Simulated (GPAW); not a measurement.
Fe:

```
Fe
1.0
     2.43416    0.00000    0.00000
    -1.21708    2.10804    0.00000
     0.00000    0.00000    3.84193
Fe
2
Direct
  0.66667 0.33333 0.75000
  0.33333 0.66667 0.25000
```

This isn't the form of Fe at room conditions, which is bcc.

- Program: GPAW 26.7.0
- Task: relaxation of cell and atoms
- Functional: r2SCAN
- Dispersion: D3(BJ)
- Potentials or basis: GPAW PAW data sets (gpaw-data 1.2.1)
- Cutoff: 600 eV
- Basis: pw
- k mesh: 9 × 9 × 5
- Occupations: fermi-dirac, width 0.05 eV
- Spin: collinear spin, ferromagnetic start
- Starting moments: [3.0, 3.0] μB

At the start: pressure 54.0 GPa; volume 9.86 Å³/atom.

Task: Where does the relaxation end?

Result: Over 7 steps the energy falls by 371.0 meV/atom and the volume is 12.29 Å³/atom (+24.7 %); space group P6_3/mmc (No. 194, to 0.05 Å); moment 5.70 μB per cell.

The path:
```
step  energy change (eV)  largest force (eV/Å)  pressure (GPa)  volume (Å³)
   1              0.0000                0.0001           54.04        19.71
   2             -0.3988                0.0001           29.11        21.17
   3             -0.7023                0.0001            6.34        23.56
   4             -0.7364                0.0002            1.44        24.49
   5             -0.7399                0.0002           -0.91        24.88
   6             -0.7402                0.0002           -0.71        24.83
   7             -0.7420                0.0005           -0.02        24.59
```

Final structure:
```
CELL_PARAMETERS angstrom
2.55155 0.00000 0.00000
-1.27578 2.20971 0.00000
0.00000 0.00000 4.36069
ATOMIC_POSITIONS crystal
Fe 0.66667 0.33333 0.75001
Fe 0.33333 0.66667 0.24999
```

Caveat: each step starts from the last one's moments, so a moment once lost doesn't come back; the real-space grid changes only in steps as the cell moves; the volume moved by over 15 % at a fixed basis, so the end points are rough; the PAW data sets were made with another functional, which shifts forces and pressure a little; pairwise dispersion overbinds metals, which lowers pressure and volume.

Time and hardware: a run of the r2SCAN+D3(BJ) cell relaxation behind this (2 atoms in its input) took 11 min of wall time on one thread of Arm Neoverse V2. The host was shared with other jobs, which can slow a run.
